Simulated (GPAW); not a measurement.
GaAs:

```
CELL_PARAMETERS angstrom
3.99359 0.00000 0.00000
-1.99680 3.45855 0.00000
0.00000 0.00000 6.58611
ATOMIC_POSITIONS crystal
As 0.66667 0.33333 0.87402
As 0.33333 0.66667 0.37402
Ga 0.66667 0.33333 0.49998
Ga 0.33333 0.66667 0.99998
```

Measurements of this composition are mostly on another form, of space group No. 216.

Base run:

| Item | Value |
| --- | --- |
| Program | GPAW 26.7.0 |
| Functional | PBE |
| Potentials or basis | GPAW PAW data sets (gpaw-data 1.2.1) |
| Cutoff | 500 eV |
| Basis | pw |
| k mesh | 6 × 6 × 4 |
| Occupations | fermi-dirac, width 0.001 eV |
| Spin | no spin polarisation |

Its results: band gap on the k mesh 0.53 eV, direct; electronic dielectric tensor (diagonal) 17.31, 17.31, 14.64.

**Question.** The run is repeated on the same cell with these changes: functional from PBE to PBEsol; potentials or basis from GPAW PAW data sets (gpaw-data 1.2.1) to PAW data sets generated in the run's folder for this functional. What comes out?

**Answer.** Band gap on the k mesh 0.46 eV, direct; electronic dielectric tensor (diagonal) 20.96, 20.96, 16.17.

Caveats: the gap is small at this level, which inflates the dielectric constant; the long-wavelength limit can be off by a per cent or two; an odd mesh through Γ misses points on the zone boundary, where band edges often lie.

Run times: of two timed runs behind this (inputs of 4 atoms), the shorter took 6.3 min of wall time and the longer 7.2 min, on one thread of Intel Xeon at 2.5 GHz (Skylake/Cascade Lake). The hosts were shared with other jobs.
